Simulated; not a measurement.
A 6-atom cell of SiO2 (I-42d) from a materials database, relaxed with r2SCAN in a plane-wave code: space group I-42d (No. 122), tetragonal; a = 4.946 Å, c = 7.314 Å in the conventional setting, 14.91 Å³ an atom. Si has 4 O at 1.61 Å; O has 2 Si at 1.61 Å. The primitive cell holds 6 atoms in 89.47 Å³. No spin polarisation and no zero-point or thermal motion.

Computed values: HSE06 (4×4×4) gives a least gap of 7.72 eV, direct. r2SCAN's ε∞ is 2.15. PBEsol's static dielectric constant, on its own cell and averaged over directions, is 3.9.

(1) At what wavelength does absorption set in by HSE06, excitons left aside?

(2) What refractive index and reflectivity at normal incidence follow, below the gap and above the phonons?

(3) As a gate dielectric 2 nm thick, what equivalent oxide thickness and capacitance would it have, with 3.9 for amorphous SiO₂?

Answers

(1) λ = 1239.84 eV nm/E: 161 nm for the least gap. That lies in the ultraviolet, so by this gap the crystal is transparent to visible light.

(2) n = √2.15 = 1.466; R = ((n − 1)/(n + 1))² = (0.466/2.466)² = 3.6 % a face.

(3) EOT = t × 3.9/κ = 2 × 3.9/3.9 = 2.00 nm; C/A = ε₀κ/t = 8.854 × 3.9/2 = 17.3 fF/µm². This takes the ideal crystal's mean κ, without interface layers.

The meshes of the hybrids are coarse, so their gaps aren't converged to the digits shown.

Time and hardware: 7 timed runs behind this needed 5.5 to 81 s of wall time each (median 27 s), on 4 threads of Arm Neoverse V1. Among them: PBE band structure (6 atoms), 5.5 s; PBE relaxation (6 atoms), 10 s; PBEsol relaxation (6 atoms), 13 s; r2SCAN relaxation (6 atoms), 27 s; HSE06 single point (6 atoms), 37 s; PBEsol phonon run, 58 s. This isn't a like-for-like benchmark. The hosts were shared, and the program was a development build.
